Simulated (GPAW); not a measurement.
Runs of GPAW 26.7.0 on ZnS. It takes space group F-43m (No. 216, cubic). The conventional cell has a = 5.404 Å, b = 5.404 Å, c = 5.404 Å, α = 90.00°, β = 90.00°, γ = 90.00°. Around Zn (site symmetry -43m) lie 4 S at 2.34 Å. Around S (site symmetry -43m) lie 4 Zn at 2.34 Å. 

| task | level | potentials or basis | cell | k mesh | cutoff (eV) | smearing | optimizer | fmax | max steps | convergence | supercell | grid spacing | gap on the mesh (eV) | pressure (GPa) | V0 of scaled cells (Å³/atom) | B0 (GPa) |
| --- | --- | --- | --- | --- | --- | --- | --- | --- | --- | --- | --- | --- | --- | --- | --- | --- |
| relaxation of cell and atoms | LDA | the program's PAW data sets (release 1.2.1) made for this functional, pw | relaxed | 9 × 9 × 9 | 600 | fermi-dirac 0.05 eV | BFGS | 0.05 eV/Å | 100 | density=1e-05 forces=0.0001 | - | - | 2.17 | 0.4 | - | - |
| equation of state | AM05 | PAW data sets generated in the run's folder for this functional, pw | as given | 7 × 7 × 7 | 600 | fermi-dirac 0.05 eV | - | - | - | - | - | - | - | - | 19.40 | 76 |
| phonons | PBE+D3 | GPAW PAW data sets (gpaw-data 1.2.1), pw | relaxed | 9 × 9 × 9 | 600 | fermi-dirac 0.05 eV | - | - | - | density=1e-06 eigenstates=1e-09 | 1 × 1 × 1 | - | 2.16 | 0.0 | - | - |
| equation of state | PBE+D3 | GPAW PAW data sets (gpaw-data 1.2.1), pw | as given | 7 × 7 × 7 | 600 | fermi-dirac 0.05 eV | - | - | - | - | - | - | - | - | 19.50 | 79 |
| band structure | BLYP | PAW data sets generated in the run's folder for this functional, pw | as given | 7 × 7 × 7 | 600 | fermi-dirac 0.05 eV | - | - | - | - | - | - | 2.09 | 4.8 | - | - |
| band structure | PBE | GPAW PAW data sets (gpaw-data 1.2.1), fd | as given | 7 × 7 × 7 | - | fermi-dirac 0.05 eV | - | - | - | - | - | 0.2 Å | (a) | - | - | - |
| band structure | LDA | the program's PAW data sets (release 1.2.1) made for this functional, newer versions, pw | as given | 7 × 7 × 7 | 600 | fermi-dirac 0.05 eV | - | - | - | - | - | - | 1.86 | -4.9 | - | - |
| equation of state | RPBE+D3 | the program's PAW data sets (release 1.2.1) made for this functional, pw | as given | 7 × 7 × 7 | 600 | fermi-dirac 0.05 eV | - | - | - | - | - | - | - | - | 19.68 | 73 |
| equation of state | BP86 | PAW data sets generated in the run's folder for this functional, pw | as given | 7 × 7 × 7 | 600 | fermi-dirac 0.05 eV | - | - | - | - | - | - | - | - | 20.17 | 70 |
| equation of state | PBE+D3(BJ) | GPAW PAW data sets (gpaw-data 1.2.1), pw | as given | 7 × 7 × 7 | 600 | fermi-dirac 0.05 eV | - | - | - | - | - | - | - | - | 19.44 | 77 |
| band structure | SOGGA | PAW data sets generated in the run's folder for this functional, pw | as given | 7 × 7 × 7 | 600 | fermi-dirac 0.05 eV | - | - | - | - | - | - | (b) | -2.2 | - | - |

Alike in all rows: no spin polarisation.

Task: Fill in the values left out.

Result: (a) 2.11; (b) 1.96.

Caveats: an odd mesh through Γ misses points on the zone boundary, where band edges often lie (some runs); the real-space grid changes only in steps as the cell moves (some runs); the LO-TO splitting is left out (some runs); the real-space grid adds noise to forces (some runs).

Not every run made on this cell is shown here.

Cost: 11 timed runs behind this needed 30 s to 3.7 min of wall time each (median 74 s), on one thread of various Arm Neoverse and Intel Xeon processors. Among them: LDA band structure (2 atoms), 30 s; SOGGA band structure (2 atoms), 47 s; RPBE+D3 equation of state (2 atoms), 66 s; PBE+D3(BJ) equation of state (2 atoms), 86 s; PBE band structure (2 atoms), 90 s; PBE+D3 phonon run, 3.7 min. The times give a sense of scale, and aren't a controlled comparison. The hosts were shared, so the times are rough.
